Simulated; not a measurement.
Free-standing sheet of ZrS₃, cell area 18.416 Å²:

```
CELL_PARAMETERS angstrom
3.61038 0.00000 0.00000
0.00000 5.10083 0.00000
0.00000 0.00000 37.86288
ATOMIC_POSITIONS crystal
S 0.25000 0.63265 0.42206
S 0.25000 0.22357 0.42211
Zr 0.75000 0.42833 0.46352
S 0.75000 0.92834 0.48702
S 0.25000 0.42841 0.51298
Zr 0.25000 0.92842 0.53648
S 0.75000 0.13318 0.57789
S 0.75000 0.72410 0.57794
```

Level of theory: DFT PBE+D3(BJ), scalar-relativistic, plane waves, PAW. Plane waves to 420 eV, a k mesh through Γ of 8×6×1 on the computed 8-atom cell and Gaussian smearing (0.02 eV); no spin polarisation. No periodic images along c.

In an external field along +c, atoms held, its energy changes by -15.078 meV a cell at +0.2 V/Å and by -15.078 meV at −0.2 V/Å.

Question: What dipole and polarisability along c does the sheet have?

Answer: ΔE = −pF − αF²/2. The odd part gives p = −[ΔE(+F) − ΔE(−F)]/(2F) = 0.0000 e·Å a cell (none within the accuracy). The even part gives α = −[ΔE(+F) + ΔE(−F)]/F² = 0.7539 e·Å²/V.

Question: What thickness does that polarisability stand for?

Answer: α/(ε0·A) = 0.7539 × 180.95/18.416 = 7.41 Å. For a slab of thickness t and dielectric constant ε this equals t(1 − 1/ε), so it is the thickness over which the sheet would screen the field wholly.

Question: Predict the energy change at +0.35 V/Å.

Answer: −p·0.35 − α·0.35²/2 = -46.18 meV; the calculation gives -46.18 meV, so the response is still linear.

Cost: 4 runs of about 15 core-minutes in all, on Intel Xeon 6975P-C (Granite Rapids), Arm Neoverse N1 (shared hosts).